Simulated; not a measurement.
## Relaxing NbW

These are results of DFT PBE, scalar-relativistic, plane waves, PAW, not measurements. Run with 420 eV cutoff, 16×16×10 k-mesh, Gaussian smearing of 0.10 eV, no spin polarisation.

What was changed: relaxed at 2 GPa.

Spin–orbit coupling is left out, which can shift energies with elements as heavy as these.

Input:

```yaml
crystal:
  lattice:
    - [1.6035537511, -2.2657944396, 0.0]
    - [1.6035537511, 2.2657944396, 0.0]
    - [0.0, 0.0, 4.5719783584]
  atoms:
    - { symbol: Nb, position: [0.0, 0.0, 0.0] }
    - { symbol: W, position: [0.5, 0.5, 0.5] }
basis:
  ecutwfc: 420
kpoints:
  mp_grid: { grid: [16, 16, 10] }
hamiltonian:
  xc: pbe
scf:
  occupations: { method: gaussian, width: 0.1 }
output:
  forces: true
  stress: true
  eigenvalues: true
relax:
  adjacent_minimum: "off"
  f_tol: 0.008
  max_steps: 50
  cell: { stress_tol: 0.08, p_target: 2.0 }
```

F is the free energy. Steps run on the plane waves of an earlier cell, but the last one, and at times one on the way, on a freshly chosen basis, so a repeated geometry can differ a little in energy. The relaxation lowers the enthalpy F + PV at the target pressure, so F itself can rise.

At step 2 F + PV rises: a step can overshoot before the optimiser corrects it.

Steps:

| step | F − F(1) (eV) | largest force component (eV/Å) | V (Å³/atom) | P (GPa) |
| --- | --- | --- | --- | --- |
| 1 | 0.0000 | 0.000 | 16.611 | 4.67 |
| 2 | 0.0023 | 0.000 | 17.298 | -4.78 |
| 3 | -0.0076 | 0.000 | 16.800 | 1.88 |
| 4 | -0.0074 | 0.000 | 16.792 | 2.00 |
| 5 | -0.0075 | 0.000 | 16.792 | 2.00 |

Relaxed structure:

```cif
data_structure
_symmetry_space_group_name_H-M 'P 1'
_symmetry_Int_Tables_number 1
_cell_length_a 2.7860
_cell_length_b 2.7860
_cell_length_c 4.5882
_cell_angle_alpha 90.000
_cell_angle_beta 90.000
_cell_angle_gamma 109.434
_cell_volume 33.58
loop_
_atom_site_label
_atom_site_type_symbol
_atom_site_fract_x
_atom_site_fract_y
_atom_site_fract_z
_atom_site_occupancy
Nb1 Nb 0.00000 0.00000 0.00000 1
W1 W 0.50000 0.50000 0.50000 1
```

It takes space group Cmmm (No. 65, orthorhombic). The conventional cell has a = 3.218 Å, b = 4.548 Å, c = 4.588 Å, α = 90.00°, β = 90.00°, γ = 90.00°. Around Nb (site symmetry mmm) lie 4 Nb at 2.79 Å and 4 W at 2.80 Å. W (site symmetry mmm) has 4 W at 2.79 Å and 4 Nb at 2.80 Å as nearest neighbours.

The run converged. The run took of the order of 70 core-seconds.